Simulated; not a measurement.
The system is NbCo2.

```xyz
6
Lattice="0.0000 3.3870 3.3870 3.3870 0.0000 3.3870 3.3870 3.3870 0.0000" Properties=species:S:1:pos:R:3 pbc="T T T"
Nb    5.0805    5.0805    5.0805
Nb    3.3870    3.3870    3.3870
Co    2.5402    0.8468    2.5402
Co    2.5402    2.5402    0.8468
Co    0.8468    2.5402    2.5402
Co    0.8468    0.8468    0.8468
```

Alike in all runs: program unnamed; functional PBEsol; potentials or basis built-in PAW; cutoff 420 eV (not typed: the program's choice for these potentials); k mesh 6 × 6 × 6; occupations fermi-dirac, width 0.05 eV.

Starts and where they ended:

```csv
start,free energy over the lowest (meV/atom),net moment (μB),site or absolute moments (μB),gap
"collinear spin, ferromagnetic start of up to 3 μB; fixed moment 12",462.7,12.00,Nb +1.09; Co +2.18,-
"collinear spin, ferromagnetic start of up to 4 μB; fixed moment 16",1475.9,16.00,Nb +1.80; Co +2.51,-
"collinear spin, ferromagnetic start of up to 2 μB; fixed moment 8",128.8,8.00,Nb +0.54; Co +1.64,-
"collinear spin, ferromagnetic start of up to 1 μB; fixed moment 4",19.0,4.00,Nb +0.12; Co +0.93,-
"collinear spin, program default start; fixed moment 0",0.0,0.00,-,-
"collinear spin, ferromagnetic start of up to 2.5 μB; fixed moment 10",258.0,10.00,Nb +0.80; Co +1.93,-
"collinear spin, ferromagnetic start of up to 1.5 μB; fixed moment 6",53.3,6.00,Nb +0.29; Co +1.32,-
"collinear spin, ferromagnetic start of up to 0.5 μB; fixed moment 2",0.7,2.00,Nb +0.00; Co +0.50,-
```

All polarised runs hold their moment fixed, so the table maps the energy against it. A still lower state may exist.

Caveats: the cell is far from rest, so the order of the states can change on relaxing; the total moment is fixed, so each spin has its own Fermi level.

Time and hardware: 8 timed runs behind this (PBEsol single point; inputs of 6 atoms) took 1.3 to 2.7 s of wall time each (median 2.4 s), on 2 threads of AMD EPYC 9R45 (Zen 5). Launch command: `dft run input.yaml --threads 2 --pin off --max-ram 5632MiB --backend cpu --events-out ev --progress --plain --runs-dir out`. The hosts were shared, so the times are rough. The program was a development build.
